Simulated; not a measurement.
**La2Sb**

**What was measured.** A cell as deposited of tetragonal La2Sb (space group I4/mmm), temperature not stated, from the Crystallography Open Database (1980), has a, c = 4.629, 18.098 Å and 32.32 Å³/atom.

Level of theory: DFT, r²SCAN, scalar-relativistic, no spin polarisation; plane waves to 500 eV with PAW datasets, Γ-centred 8×8×8 mesh, 0.05 eV Gaussian smearing. The datasets are the program's generated set soft_2.

```
La Sb
1.0
    -2.32816    2.32816    9.15236
     2.32816   -2.32816    9.15236
     2.32816    2.32816   -9.15236
La Sb
4 2
Direct
  0.50000 0.00000 0.50000
  0.00000 0.50000 0.50000
  0.32104 0.32104 0.00000
  0.67896 0.67896 0.00000
  0.13829 0.13829 0.00000
  0.86171 0.86171 0.00000
```

The chain of runs began from a cell as deposited in COD, expanded in volume.

The cell above was scaled in volume, and shape and atoms were relaxed at each volume within its symmetry. Energies are counted from the cell above.

Cell and atoms are those of this level's equilibrium.

```
V (Å³/atom)  ΔE (meV/atom)  P (GPa)
      31.75            9.2      2.3
      32.41            2.1      1.1
      33.07            0.0      0.0
      33.73            2.4     -1.1
      34.40            8.8     -2.0
      35.39           25.0     -3.2
```

Question: What do the points give for the equilibrium volume, the bulk modulus and its pressure derivative (third-order Birch–Murnaghan)?

Answer: V0 = 33.04 Å³/atom, B0 = 54 GPa, B0′ = 4.2.

B0·V0 = 54.2 GPa × 33.04 Å³ = 11.18 eV/atom sets the scale: near the minimum ΔE ≈ ½ B0 V0 x², with x = V/V0 − 1, and a pressure of 0.5 GPa squeezes the volume by about 1 %. At the ends of the curve: x = −3.9 % predicts 8.6 meV/atom and the run gives 9.2; x = +7.1 % predicts 28.2 meV/atom and the run gives 25.0. The curve is steeper than the parabola on the compressed side and flatter on the expanded side: the bulk modulus rises with pressure.

**Comparison.** The computed cell (4.656, 18.305 Å, 33.07 Å³/atom) differs from the database's by +2.3 % in volume, about +0.8 % in length. The static lattice lacks zero-point motion and thermal expansion, roughly 0.7 to 1.7 % in volume at 300 K (room temperature assumed) by Grüneisen's rule, γ·3k_BT/(B0·V0) with γ of 1 to 2.5, so this level's own overestimate is larger than the figure, nearer 3.0 to 4.1 %.

These numbers lack spin–orbit coupling. The run is a metal.

Wall times with 6 atoms in the input, where recorded: r2SCAN fixed-volume relaxation (5 runs), 55 to 94 s each; r2SCAN single point, 2.1 min. They ran on 4 threads of Arm Neoverse V1. Launch command: `dft run input.yaml --threads 4 --pin off --max-ram 8192MiB --backend cpu --events-out ev --progress --plain --runs-dir out`. This isn't a like-for-like benchmark. The hosts were shared, and the program was a development build.
